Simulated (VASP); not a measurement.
Here is a VASP 6.6.1 calculation.

The input INCAR:

```
SYSTEM = Mg3Ge2
PREC = Accurate
ENCUT = 520
EDIFF = 1E-6
ISMEAR = 0
SIGMA = 0.05
LREAL = .False.
LASPH = .True.
NELM = 100
ALGO = Fast
ISIF = 2
LWAVE = .False.
LCHARG = .False.
LDIPOL = .True.
IDIPOL = 3
DIPOL = 0.5 0.5 0.500
GGA = PS
NBANDS = 45
```

KPOINTS

```
Automatic mesh
0
Gamma
  8 8 1
  0 0 0
```

Contents of POSCAR:

```
Mg3Ge2
1.0
    4.5002825460      0.0000000000      0.0000000000
    0.0000000000      4.5002825460      0.0000000000
    0.0000000000      0.0000000000     24.5465409167
Ge Mg
4 6
Direct
    0.5000000000      0.5000000000      0.3055420324
    0.0000000000      0.0000000000      0.4351806775
    0.5000000000      0.5000000000      0.5648193225
    0.0000000000      0.0000000000      0.6944579676
    0.0000000000      0.5000000000      0.3703613549
    0.5000000000      0.0000000000      0.3703613549
    0.5000000000      0.0000000000      0.5000000000
    0.0000000000      0.5000000000      0.5000000000
    0.0000000000      0.5000000000      0.6296386451
    0.5000000000      0.0000000000      0.6296386451
```

Potentials or basis: VASP PAW PBE potentials, release 64 (Ge_d, Mg).

Run with:

```console
$ cat potpaw_PBE.64/Ge_d/POTCAR potpaw_PBE.64/Mg/POTCAR > POTCAR
$ mpirun -np 1 vasp_std > vasp.out
```

What does it give for the band gap on the k mesh?

None (metal or under the smearing width).

What does it give for the largest force?

0.240 eV/Å.

Forces in eV/Å, atoms in the order of the input:
```
Ge   0.000  0.000 -0.075
Ge   0.000  0.000  0.240
Ge   0.000  0.000 -0.240
Ge   0.000  0.000  0.075
Mg   0.000  0.000 -0.160
Mg   0.000  0.000 -0.160
Mg   0.000  0.000  0.000
Mg   0.000  0.000  0.000
Mg   0.000  0.000  0.160
Mg   0.000  0.000  0.160
```

Caveat: the PAW data sets were made with another functional, which shifts forces and pressure a little.

Timing: the PBEsol single point behind this (10 atoms in its input) needed 7.6 min (wall time) on one MPI rank of Intel Xeon Platinum 8488C (Sapphire Rapids). The host was shared with other jobs.
